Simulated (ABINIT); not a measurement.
The system is MnPd.

```
CELL_PARAMETERS angstrom
3.11013 0.00000 0.00000
0.00000 3.11013 0.00000
0.00000 0.00000 3.11013
ATOMIC_POSITIONS crystal
Pd 0.50000 0.50000 0.50000
Mn 0.00000 0.00000 0.00000
```

The cell comes from a database or a generator and needn't be the stable form of this composition.

Base run:

| Quantity | Value |
| --- | --- |
| Program | ABINIT 10.8.3 (patched build) |
| Functional | RPBE |
| Potentials or basis | JTH PAW PBE v2.0 |
| Cutoff | 844 eV |
| k mesh | 7 × 7 × 7 |
| Occupations | fermi-dirac, width 0.05 eV |
| Spin | collinear spin, ferromagnetic start |
| Starting moments | [0.0, 4.0] μB |

Its results: band gap on the k mesh none (metal or under the smearing width); pressure 6.3 GPa; net moment 4.53 μB per cell; site moments Pd +0.39; Mn +3.89 μB.

Task: The run is repeated on the same cell with these changes: functional from RPBE to LDA. What comes out?

Result: Band gap on the k mesh none (metal or under the smearing width); pressure -10.7 GPa; net moment 4.49 μB per cell; site moments Pd +0.42; Mn +3.78 μB.

LDA binds more tightly than RPBE, so the same cell stands under less pressure.

Caveats: the PAW data sets were made with another functional, which shifts forces and pressure a little.

Wall time of the runs with 2 atoms in the input: LDA band structure, 3 min; RPBE band structure, 3.1 min. They ran on one thread of Arm Neoverse V1. Launch command: `abinit run.abi > log 2>&1`. This isn't a like-for-like benchmark. The hosts were shared with other jobs, which can slow a run.
